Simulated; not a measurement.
# Calculated with an electronic-structure code: KAs4ClO6, relaxation

input.yaml:

```yaml
crystal:
  lattice:
    - [5.180885, 0.0, 0.0]
    - [-2.590442, 4.486782, 0.0]
    - [0.0, 0.0, 8.772357]
  atoms:
    - { symbol: As, position: [0.33333, 0.66667, 0.29528] }
    - { symbol: As, position: [0.66667, 0.33333, 0.29528] }
    - { symbol: As, position: [0.33333, 0.66667, 0.70472] }
    - { symbol: As, position: [0.66667, 0.33333, 0.70472] }
    - { symbol: K, position: [0.0, 0.0, 0.0] }
    - { symbol: Cl, position: [0.0, 0.0, 0.5] }
    - { symbol: O, position: [0.5, 0.5, 0.1861] }
    - { symbol: O, position: [0.0, 0.5, 0.1861] }
    - { symbol: O, position: [0.5, 0.0, 0.1861] }
    - { symbol: O, position: [0.5, 0.5, 0.8139] }
    - { symbol: O, position: [0.5, 0.0, 0.8139] }
    - { symbol: O, position: [0.0, 0.5, 0.8139] }
  symmetry: { tolerance: 0.0003 }
kpoints:
  mp_grid: { grid: [6, 6, 4], shift: [0, 0, 0] }
magnetization:
  spin_polarized: false
scf:
  occupations: { method: fermi_dirac, width: 0.1432 }
  lower_state_search: "off"
hamiltonian:
  pseudopotentials: { kind: paw }
  xc: pbe
basis:
  ecutwfc: 420
  fft_grid_basis: typed
relax:
  max_steps: 80
  f_tol: 0.03
output:
  forces: true
  stress: true
  eigenvalues: true
  bader: true
  populations: true
  elf: true
  write_potential: true
  volumetric_format: npy
  dos:
    e_range: [-12, 8]
    de: 0.05
    projected: { site_lists: { As: [As], Cl: [Cl], K: [K], O: [O] } }
checkpoint:
  read: saved_state
```

Run with:

```bash
dft run input.yaml --threads 2 --pin off --max-ram 2560MiB --backend cpu --events-out ev --progress --plain --runs-dir out
```

Origin of the cell: a database entry, scaled a little.

The saved state is a converged single point of the same cell.

Output (shortened):

```
Warning: the atoms were moved onto the symmetric positions of the space group found under crystal.symmetry.tolerance 3.0e-4 (fractional; no operation is sought that the atoms, as they stand i […]
Warning: output.stress: scf.convergence.dr2_threshold = 1e-7 eV (the SCF's general default) is looser than the 1.2e-9 eV advised for a printed stress (1e-10 eV for each atom of the cell: 12). […]
band count auto-derived: 69 (N_el = 112.0; filled up to band 56; 68 by the electrons, moments and atoms)
Pseudopotentials: kind: paw
Pseudopotential: As, paw, valence charge 15, recommended cutoff 420 eV (normal), As.paw
Pseudopotential: K, paw, valence charge 9, recommended cutoff 420 eV (normal), K.paw
Pseudopotential: Cl, paw, valence charge 7, recommended cutoff 420 eV (normal), Cl.paw
Pseudopotential: O, paw, valence charge 6, recommended cutoff 420 eV (normal), O.paw
Functional definition: PBE
  exchange = pbe_x(kappa = kappa, mu = beta*pi^2/3)
  correlation = pbe_c(beta = beta)
[… 15 lines left out …]
Initial density: read from a saved state, or passed on in memory by an earlier SCF of this step, an earlier step, the calling program or the single point that the run made first
Functional: x = pbe(κ = 0.804, μ = 0.219515), c = pbe(β = 0.066725)
SCF iter   1: F=—  HF=-25447.122842 eV  Δρ=5.53e-4  dr2=5.51e-4
SCF iter   2: F=—  HF=-25447.124024 eV  Δρ=2.76e-4  dr2=1.16e-4
SCF iter   3: F=—  HF=-25447.124478 eV  Δρ=1.14e-4  dr2=3.42e-5
SCF iter   4: F=—  HF=-25447.124335 eV  Δρ=5.50e-5  dr2=7.32e-6
SCF iter   5: F=—  HF=-25447.124334 eV  Δρ=1.98e-5  dr2=3.64e-7
SCF iter   6: F=-25447.124337 eV  HF=-25447.124337 eV  Δρ=3.64e-6  dr2=2.72e-8
relax step   1: F+E_penalty+E_count = -25447.124337 eV  Δ(F+E_penalty+E_count) = +0.000e0 eV  max|allowed force component| = 1.818e0 eV/Å  Δτ_max = 0.0000 Å  (6 SCF iters, accepted)
relax step   2: F+E_penalty+E_count = -25447.288759 eV  Δ(F+E_penalty+E_count) = -1.644e-1 eV  max|allowed force component| = 6.611e-1 eV/Å  Δτ_max = 0.0328 Å  (5 SCF iters, dr2 threshold 1.00e-4 eV, accepted)
relax step   3: F+E_penalty+E_count = -25447.286243 eV  Δ(F+E_penalty+E_count) = +2.516e-3 eV  max|allowed force component| = 1.746e-1 eV/Å  Δτ_max = 0.1041 Å  (6 SCF iters, dr2 threshold 2.73e-5 eV, rejected (line search))
relax step   4: F+E_penalty+E_count = -25447.322363 eV  Δ(F+E_penalty+E_count) = -3.360e-2 eV  max|allowed force component| = 2.310e-2 eV/Å  Δτ_max = 0.0309 Å  (8 SCF iters, accepted)
SCF 4 converged in 8 iterations: F = -25447.322363 eV  dr2 = 9.81e-9
SCF converged after 8 iterations
Free energy (F): -25447.322363 eV
Harris-Foulkes:  -25447.322363 eV  (|F-HF|=2.11e-9)
Internal energy: -25447.322351 eV  (E = F + TS)
E sigma→0 (E₀):  -25447.322357 eV
Entropy (-TS):   -0.000012 eV (-0.001 meV/atom)
Fermi energy:    6.900806 eV
--- Per-component energies (eV) ---
  E_band       = -1408.802935
  E_kinetic    = 1879.045224
  E_local      = -12384.974773  (includes V_loc(G=0)·N_el)
  E_nonlocal   = -2343.698763
  E_hartree    = 5963.807242
  E_xc         = -1000.625461
  E_vxc        = -1167.012313  (∫ρ·V_xc dr)
  E_paw        = -9735.267220  (= ΣΔE_a)
  E_vpaw       = 680.211706  (= ΣTr[D̂ρ^β])
  E_aug_tail   = 0.014772  (compensation charges beyond the density's cutoff)
  E_ewald      = -7825.623371
  E_smearing   = -0.000012  (= −TS)
  Σ components = -25447.322363   (vs F -25447.322363, Δ=0.00e0)
--- Forces (eV/Å), atoms counted from 1 ---
  atom   1  As     0.000000     0.000000    -0.023101
  atom   2  As    -0.000000    -0.000000    -0.023101
  atom   3  As    -0.000000     0.000000     0.023101
  atom   4  As     0.000000    -0.000000     0.023101
  atom   5  K      0.000000    -0.000000     0.000000
  atom   6  Cl    -0.000000     0.000000     0.000000
  atom   7  O      0.000000    -0.000000     0.009534
  atom   8  O      0.000000     0.000000     0.009534
  atom   9  O      0.000000    -0.000000     0.009534
  atom  10  O      0.000000    -0.000000    -0.009534
  atom  11  O      0.000000     0.000000    -0.009534
  atom  12  O      0.000000     0.000000    -0.009534
  max |Σ_I F_I| component: 2.08e-17 eV/Å
--- Stress (GPa, compression-positive) ---
        6.337001       0.000000       0.000000
        0.000000       6.337001       0.000000
        0.000000       0.000000       2.523192
  P = ⅓ Tr σ = 5.0657 GPa (50.657 kbar)
--- Relaxed structure (4 steps of the walk, 3 accepted, 0 SCFs on fresh bases) ---
  F+E_penalty+E_count = -25447.322363 eV   max|allowed force component| = 2.310e-2 eV/Å
  atoms:
    - { symbol: As, position: [0.333333, 0.666667, 0.298083] }
    - { symbol: As, position: [0.666667, 0.333333, 0.298083] }
    - { symbol: As, position: [0.333333, 0.666667, 0.701917] }
    - { symbol: As, position: [0.666667, 0.333333, 0.701917] }
    - { symbol: K, position: [0.0, 0.0, 0.0] }
    - { symbol: Cl, position: [0.0, 0.0, 0.500000] }
    - { symbol: O, position: [0.5, 0.5, 0.182530] }
    - { symbol: O, position: [0.0, 0.500000, 0.182530] }
    - { symbol: O, position: [0.500000, 0.0, 0.182530] }
    - { symbol: O, position: [0.5, 0.5, 0.817470] }
    - { symbol: O, position: [0.500000, 0.0, 0.817470] }
    - { symbol: O, position: [0.0, 0.500000, 0.817470] }
--- Löwdin populations: 12 sites ---
  site symbol       q [e]
     0     As     13.8537
     1     As     13.8537
     2     As     13.8537
     3     As     13.8537
     4      K      8.2629
     5     Cl      7.5914
     6      O      6.6805
     7      O      6.6805
     8      O      6.6805
     9      O      6.6805
    10      O      6.6805
    11      O      6.6805
  spilling = 0.005782 (of n_electrons = 112.000000)
--- Bader charges: 12 sites ---
  site symbol  charge [e]  shift [e]
     0     As      1.6834     0.0122
     1     As      1.6834     0.0122
     2     As      1.6835     0.0122
     3     As      1.6835     0.0122
     4      K      0.8941     0.0000
     5     Cl     -0.7315     0.0000
     6      O     -1.1494     0.0082
     7      O     -1.1494     0.0081
     8      O     -1.1494     0.0081
     9      O     -1.1494     0.0082
    10      O     -1.1494     0.0081
    11      O     -1.1494     0.0081
  estimated error of the sums over rays = 2.6e-4 e
```

Before:

Space group P6/mmm (No. 191); the run's cell has a = 5.181 Å, b = 5.181 Å, c = 8.772 Å, α = 90.00°, β = 90.00°, γ = 120.00°. Shortest distances: As–O 1.78 Å, O–O 2.59 Å, As–As 2.99 Å, K–O 3.06 Å, As–Cl 3.49 Å.

The relaxed structure.

Space group P6/mmm (No. 191); the run's cell has a = 5.181 Å, b = 5.181 Å, c = 8.772 Å, α = 90.00°, β = 90.00°, γ = 120.00°. Shortest distances: As–O 1.81 Å, O–O 2.59 Å, As–As 2.99 Å, K–O 3.05 Å, As–Cl 3.48 Å.

```
Free energy lowered by  : 16.5 meV/atom
Final pressure          : 5.07 GPa
Relaxation steps listed : 4
Gap on the mesh         : 3.42 eV
```

Caveats: the SCF threshold is looser than advised for a stress; the relaxation held the start's symmetry, so the end may be a saddle point.

The run took 89 s on 2 threads of Arm Neoverse V1, with other jobs on the host, peak memory 0.63 GiB, from a saved density.
